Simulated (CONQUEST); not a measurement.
## SrHfO3 under changes of volume

One of the cells (13.924 Å³/atom); the others are scaled copies at fixed shape and fractional positions:

```
Hf Sr O
1.0
     4.11380    0.00000    0.00000
     0.00000    4.11380    0.00000
     0.00000    0.00000    4.11380
Hf Sr O
1 1 3
Direct
  0.00000 0.00000 0.00000
  0.50000 0.50000 0.50000
  0.50000 0.00000 0.00000
  0.00000 0.50000 0.00000
  0.00000 0.00000 0.50000
```

- Program: CONQUEST 1.3
- Functional: PBEsol
- Potentials or basis: PseudoDojo NC PBEsol, DZP, grid of 48 × 48 × 48 points
- k mesh: 7 × 7 × 7
- Occupations: fermi-dirac, width 0.05 eV
- Spin: no spin polarisation

```csv
volume (Å³/atom),energy over the lowest point (meV/atom),pressure (GPa),gap on the mesh (eV)
13.088,25.90,11.7,3.69
13.367,10.38,6.2,3.65
13.645,?,?,?
13.924,0.00,0.0,3.58
14.202,3.31,-3.8,3.54
14.481,13.10,-7.0,3.51
14.759,27.46,-9.5,3.47
```

What does the run at 13.645 Å³/atom give?

Energy over the lowest point 2.59 meV/atom; pressure 2.8 GPa; gap on the mesh 3.62 eV.

Worked out: A Birch-Murnaghan fit of order 3 (a polynomial in V^(-2/3)) to the other rows has its minimum at 13.88 Å³/atom with B0 = V·E''(V) = 173 GPa (rough, since the energies scatter). It gives 1.94 meV/atom at 13.645 Å³/atom, against the run's 2.59, and -dE/dV = 3.0 GPa, against 2.8. A straight line through the other rows of the gap, of slope -1.81 eV per unit of ln V, gives 3.61 eV, against the run's 3.62.

Energies are extrapolated to zero smearing.

Caveats: spin-orbit coupling is left out, which moves the levels of the heavy elements; an odd mesh through Γ misses points on the zone boundary, where band edges often lie; the basis of atomic orbitals isn't converged, which shifts pressures, moduli and gaps.

Cost: 7 timed runs behind this (PBEsol equation of state) took 5.7 to 7 min of wall time each (median 6.2 min), on one thread of Intel Xeon Platinum 8259CL (Skylake/Cascade Lake). Launch command: `OMP_NUM_THREADS=1 Conquest`. The hosts were shared with other jobs.
